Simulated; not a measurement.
MnNi$_{3}$: all-electron results

```xyz
4
Lattice="3.5930 0.0000 0.0000 0.0000 3.5930 0.0000 0.0000 0.0000 3.5930" Properties=species:S:1:pos:R:3 pbc="T T T"
Mn    0.0000    0.0000    0.0000
Ni    0.0000    1.7965    1.7965
Ni    1.7965    0.0000    1.7965
Ni    1.7965    1.7965    0.0000
```

Atoms are numbered in the order listed.

The geometry is COD entry 1523338, unchecked; take it as a test cell.

The magnetic state is the one reached from the start moments; no search over orders was made, so it needn't be the ground state.

Methods: DFT, PBE, all-electron LAPW, scalar-relativistic; DFT, PBE, PAW with the program's default frozen-core files, scalar-relativistic; DFT, PBE, all-electron PAW with datasets made for the crystal, scalar-relativistic.

For LAPW: a Γ-centred 11×11×11 k mesh, Fermi–Dirac smearing of 0.05 eV, basis error target 1 meV/atom, spin-polarised from start moments Mn1 4, Ni2 1.5, Ni3 1.5, Ni4 1.5 μB. PAW takes a cutoff of 420 eV at this cell. The crystal-made all-electron datasets (AE datasets) take a cutoff of 300 eV at this cell. The runs share mesh, smearing and spin set-up. Values come from LAPW unless marked.

```
Pressure at this cell                             : -3.87 GPa
Bader charges (from the PAW run)                  : Mn1 +0.58, Ni2 -0.19 e
Contact hyperfine fields (crystal-made datasets)  : Mn1 -20.8, Ni2 -21.7 T, core polarisation included, positive along the moment of the spin-up electrons
Band gap                                          : none: bands cross the Fermi level, a metal
Density of states at the Fermi level (0.2 eV bin) : 3.39 states/eV per cell
Volume per atom                                   : 78.3 bohr³
```

Question: Give the computed value. Moment of the cell.

Answer: 4.91 μB.

Question: Predict this quantity. Löwdin charges (with 0.87 e of the cell spilling out of the atomic basis, so their sizes and signs hang on that basis).

Answer: Mn1 0.24, Ni2 0.21 e.

Question: Moments in the spheres: what does the calculation give?

Answer: Mn1 3.30, Ni2 0.56 μB.

Time and hardware: 3 timed runs behind this (inputs of 4 atoms) took 48 s to 2.3 min of wall time each, on one thread of Intel Xeon Platinum 8488C (Sapphire Rapids). Launch command: `dft run input.yaml --threads 1 --pin off --max-ram 6144MiB --backend cpu --events-out ev --progress --plain --runs-dir out`. The hosts were shared, so the times are rough. The program was a development build.
